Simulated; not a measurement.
SnSb, DFT, LDA, all-electron LAPW, scalar-relativistic, run on 1 thread of Arm Neoverse V2 on a shared host.

The geometry is COD entry 9013158, unchecked; take it as a test cell. It is an old determination, and later ones may differ. The listed cell was then made from it by scaling, straining or moving an atom.

Command: `dft run input.yaml --threads 1 --pin off --max-ram 3072MiB --backend cpu --events-out ev --progress --plain --runs-dir out`

```yaml
crystal:
  lattice:
    - [2.1462118219, 1.2391159731, 3.5617951602]
    - [-2.1462118219, 1.2391159731, 3.5617951602]
    - [0.0, -2.4782319462, 3.5617951602]
  atoms:
    - { symbol: Sn, position: [0.0, 0.0, 0.0] }
    - { symbol: Sb, position: [0.5, 0.5, 0.5] }
kpoints:
  mp_grid: { grid: [12, 12, 12] }
  band_path:
    path:
      - [0.0, 0.0, 0.0]
      - [0.5, 0.5, 0.5]
      - [0.7526479674, 0.2473520326, 0.5]
      - [0.5, -0.2473520326, 0.2473520326]
      - [0.5, 0.0, 0.0]
      - [0.0, 0.0, 0.0]
      - [0.3736760163, -0.3736760163, 0.0]
      - [0.6263239837, 0.0, 0.3736760163]
      - [0.5, 0.0, 0.5]
    npoints: 5
scf:
  occupations: { method: fermi_dirac, width: 0.05 }
hamiltonian:
  xc: lda
  pseudopotentials: { kind: all_electron, lapw: { basis_error: 0.0005 } }
output:
  forces: true
  stress: true
  eigenvalues: true
```

How large is the problem that the program sets up?

189 irreducible k-points, 411 plane waves at Γ, 27 bands.

Estimate the wall time and the peak memory.

65 s of wall time for 9 SCF iterations, with a peak of 0.79 GiB. Times on shared machines scatter by tens of per cent.
